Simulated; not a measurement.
# NiCl2 under changes of volume

One of the cells (20.939 Å³/atom); the others are scaled copies at fixed shape and fractional positions:

```
CELL_PARAMETERS angstrom
1.77150 1.02278 5.77833
-1.77150 1.02278 5.77833
0.00000 -2.04555 5.77833
ATOMIC_POSITIONS crystal
Ni 0.00000 0.00000 0.00000
Cl 0.75000 0.75000 0.75000
Cl 0.25000 0.25000 0.25000
```

```yaml
Program: an electronic-structure code
Functional: PBE
Potentials_or_basis: built-in PAW
Cutoff: "420 eV (not typed: the program's choice for these potentials)"
k_mesh: 9 × 9 × 9
Occupations: fermi-dirac, width 0.05 eV
Spin: collinear spin, ferromagnetic start
Starting_moments: "[1.0, 0.0, 0.0] μB"
```

```tsv
volume (Å³/atom)	energy over the lowest point (meV/atom)	pressure (GPa)	gap on the mesh (eV)	largest force (eV/Å)
19.683	0.00	-1.8	1.06	0.947
20.101	6.27	-2.9	1.09	1.038
20.520	15.19	-3.9	1.11	1.120
20.939	?	?	?	?
21.358	39.81	-5.5	1.15	1.264
21.776	54.98	-6.1	1.16	1.326
22.195	71.76	-6.7	1.17	1.383
```

Problem. What does the run at 20.939 Å³/atom give?

Solution. Energy over the lowest point 26.47 meV/atom; pressure -4.7 GPa; gap on the mesh 1.13 eV; largest force 1.196 eV/Å.

Worked out: A Birch-Murnaghan fit of order 3 (a polynomial in V^(-2/3)) to the other rows has no minimum within the range. It gives 26.47 meV/atom at 20.939 Å³/atom, against the run's 26.47, and -dE/dV = -4.7 GPa, against -4.7. A straight line through the other rows of the gap, of slope 0.912 eV per unit of ln V, gives 1.12 eV, against the run's 1.13.

Energies are extrapolated to zero smearing.

Caveats: odd divisions of the mesh miss points on the zone boundary, where band edges often lie, so the gap on the mesh can be too wide; a cell with one magnetic atom can't hold antiferromagnetic order, which such compounds often take; forces of over 1 eV/Å show positions far from the minimum, so gaps and moduli don't describe the material at rest (some runs).

A mesh can miss the band edges.

Timing: 7 timed runs behind this (PBE single point; inputs of 3 atoms) took 10 to 13 s of wall time each (median 11 s), on 2 threads of Arm Neoverse V1. Launch command: `dft run input.yaml --threads 2 --pin off --max-ram 5632MiB --backend cpu --events-out ev --progress --plain --runs-dir out`. The hosts were shared, and the program was a development build.
